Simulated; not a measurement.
**HfRh3: computed properties**

These are results of an electronic-structure code, DFT PBE, scalar-relativistic, plane waves, PAW, not measurements.

Plane waves to 420 eV, a k mesh through Γ of 12×12×12 on the computed 4-atom cell and Gaussian smearing (0.10 eV); no spin polarisation.

The structure is relaxed at this level of theory with its symmetry kept. Whether it is the stable form of this composition wasn't checked.

```xyz
4
Lattice="3.9462 0.0000 0.0000 0.0000 3.9462 0.0000 0.0000 0.0000 3.9462" Properties=species:S:1:pos:R:3 pbc="T T T"
Hf    0.0000    0.0000    0.0000
Rh    0.0000    1.9731    1.9731
Rh    1.9731    0.0000    1.9731
Rh    1.9731    1.9731    0.0000
```

(1) Formation energy from the elements' standard states (uncorrected)?

(2) Density of states at the Fermi level?

(3) Löwdin character within 0.5 eV of the Fermi level?

(4) Bulk modulus?

(5) Its pressure derivative?

(6) Bader charges (e)?

Spin-orbit coupling is left out, which matters for the bands of heavy elements.

## Answers

(1) -0.724 eV/atom.

(2) 3.71 states/eV per cell.

(3) Rh 4d 75 %, Hf 5d 12 %.

(4) 219 GPa.

(5) 4.7.

(6) Hf (1 in the cell) 1.69, Rh (3 in the cell) -0.56.

Timing: 11 of the runs behind this took 2.7 s to 2.8 min of wall time each (median 25 s), on 1 to 4 threads of Intel Xeon at 2.5 GHz (Skylake/Cascade Lake), where recorded. Some hosts were shared, so the times are rough. The program was a development build.
